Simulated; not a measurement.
ZrS3 (P2_1/m) from a database structure: an output whose functional has been blanked. The cell was relaxed beforehand with r2SCAN+rVV10.

```yaml
crystal:
  lattice:
    - [5.15187, 0.00000, 0.00594]
    - [0.00000, 3.63789, 0.00000]
    - [-1.17122, 0.00000, 8.93292]
  atoms:
    - { symbol: Zr, position: [0.28473, 0.75000, 0.65460] }
    - { symbol: Zr, position: [0.71527, 0.25000, 0.34540] }
    - { symbol: S, position: [0.87367, 0.75000, 0.16840] }
    - { symbol: S, position: [0.12633, 0.25000, 0.83160] }
    - { symbol: S, position: [0.23743, 0.25000, 0.44551] }
    - { symbol: S, position: [0.76257, 0.75000, 0.55449] }
    - { symbol: S, position: [0.52720, 0.25000, 0.82840] }
    - { symbol: S, position: [0.47280, 0.75000, 0.17160] }
```

```
Crystal: 8 atoms, lattice volume = 167.445 Å³
Basis set: ecut = 420 eV, 3281 PW (Γ)
Bands: 36, of which v1, the nominal top of the filled ones, is band 30 counted from 1 (29 counted from 0)
Symmetry: 4 space group operations
Space group: P21/m (ITA 11)
k-points: 18 of 32
[warm-up without exact exchange]
SCF 1 stopped early in 5 iterations: F = -13789.794986 eV  dr2 = 5.60e-5
[exact exchange on]
preconditioner: auto → none  [insulator: Δε(μ)=2.024 eV  ℏωp=19.0 eV]
SCF 2 stopped early in 7 iterations: F = -13794.450340 eV  dr2 = 2.35e-6
hybrid outer 1: dexx = +7.867e-3 eV, tail = 7.20e-6 eV
SCF 3 converged in 5 iterations: F = -13794.450358 eV  dr2 = 1.32e-9
hybrid outer 2: dexx = +5.734e-7 eV, tail = 3.09e-9 eV, Δε = 1.34e-3 eV, ΔF = 2.82e-3 eV/Å
hybrid SCF converged: 2 outer / 12 inner (+5 warm-up)
Free energy (F): -13794.450358 eV
Fermi energy:    6.894016 eV
--- Per-component energies (eV) ---
  E_band       = -363.562322
  E_kinetic    = 1307.867741
  E_local      = -2962.436921
  E_nonlocal   = 325.763383
  E_hartree    = 1060.336469
  E_xc         = -799.506046
  E_vxc        = -801.852997
  E_exx        = -81.731022
  E_paw        = -9539.705068
  E_vpaw       = -190.115792
  E_ewald      = -3104.358474
  E_core_change = -0.680477
--- Forces (eV/Å), atoms counted from 1 ---
  atom   1  Zr    -0.00004      0.00000      0.01806
  atom   2  Zr      0.00004      0.00000    -0.01806
  atom   3  S     -0.05513      0.00000      0.11995
  atom   4  S       0.05513      0.00000    -0.11995
  atom   5  S       0.00173      0.00000      0.04424
  atom   6  S     -0.00173      0.00000    -0.04424
  atom   7  S     -0.05918      0.00000    -0.11602
  atom   8  S       0.05918      0.00000      0.11602
--- Stress (GPa, compression-positive) ---
        0.552725       0.000000       0.027738
        0.000000       0.659690       0.000000
        0.027738       0.000000       0.667917
  P = ⅓ Tr σ = 0.6268 GPa (6.268 kbar)
--- Band table (eV; the first three rows and the last of 18) ---
  k-point 0: bands = […, 6.3853, 6.4013, 6.4182, 6.5302, 6.7832, 6.8679, 8.8968, 9.3603, 11.1805, 11.1850, …]
  k-point 1: bands = […, 6.2481, 6.4166, 6.5121, 6.5451, 6.7142, 6.8309, 8.8357, 9.4400, 11.1682, 11.2099, …]
  k-point 2: bands = […, 5.3780, 5.5982, 5.7349, 5.9009, 6.2280, 6.2863, 10.1351, 10.4270, 11.3538, 11.3650, …]
  k-point 17: bands = […, 4.9200, 4.9200, 5.3403, 5.3403, 5.8431, 5.8431, 9.6909, 9.6909, 11.0594, 11.0594, …]
```

Levels at the listed points, from bands.tsv (eV from the Fermi energy, bands near the gap, counted from 0):
```tsv
# k_distance	band_25	band_26	band_27	band_28	band_29	band_30	band_31	band_32	band_33
# fermi_ev = 6.894016
# [0, 0, 0] at k_distance = 0.000000
# [0, 0.5, 0] at k_distance = 0.863576
# [0, 0.5, 0.5] at k_distance = 1.215210
# [0, 0, 0.5] at k_distance = 2.078786
# [-0.5, 0, 0.5] at k_distance = 2.693709
# [-0.5, 0.5, 0.5] at k_distance = 3.557286
# [-0.5, 0.5, 0] at k_distance = 3.908920
# [-0.5, 0, 0] at k_distance = 4.772496
# [0.213542, 0, -0.044271] at k_distance = 5.646576
# levels_relative_to = fermi_ev
0.000	-0.493	-0.476	-0.364	-0.111	-0.026	2.003	2.466	4.286	4.291
0.864	-1.893	-1.657	-1.657	-0.843	-0.843	4.187	4.187	4.473	4.473
1.215	-1.903	-1.779	-1.779	-0.830	-0.830	4.214	4.214	4.490	4.490
2.079	-0.477	-0.382	-0.349	-0.180	-0.063	1.942	2.546	4.274	4.316
2.694	-1.653	-1.067	-0.450	-0.294	-0.259	2.326	2.430	2.566	2.746
3.557	-1.974	-1.554	-1.554	-1.051	-1.051	2.797	2.797	4.165	4.165
3.909	-1.903	-1.618	-1.618	-0.928	-0.928	2.781	2.781	4.080	4.080
4.772	-1.692	-0.557	-0.237	-0.159	-0.105	2.279	2.435	2.543	2.714
5.647	-0.971	-0.365	-0.349	-0.183	0.009	2.174	2.465	3.637	4.071
```
In order the rows are Γ, Z, D, B, A, E, C₂, Y₂, (0.214, 0, -0.044).

**Question.** Which functional gave these numbers?
A. PBE0
B. DDH-PBE0
C. Hartree-Fock
D. LDA

**Answer.** B. DDH-PBE0. The exchange loop and the term E_exx show exact exchange. With DDH-PBE0 the valence top lies at k = (0.214, 0, -0.044) and the conduction bottom at B, 1.93 eV higher; the smallest vertical gap, at B, is 2.00 eV. Among hybrids the size of the gap and of E_exx follows the share and range of exact exchange. The stress of a hybrid is loosely converged here. Within one family of functionals the choice rests on the size of the gap and stress, not on a line of the log.

Wall time 3.3 min on 1 × NVIDIA H100 80GB HBM3 with 2 threads of AMD EPYC 7R13 Processor (Zen 3), on a shared host, load about 0.8 per core; peak host memory 4.6 GiB.

The values are computed, spin-unpolarised, and not measurements.

The meshes of the hybrids are coarse, so their gaps aren't converged to the digits shown.
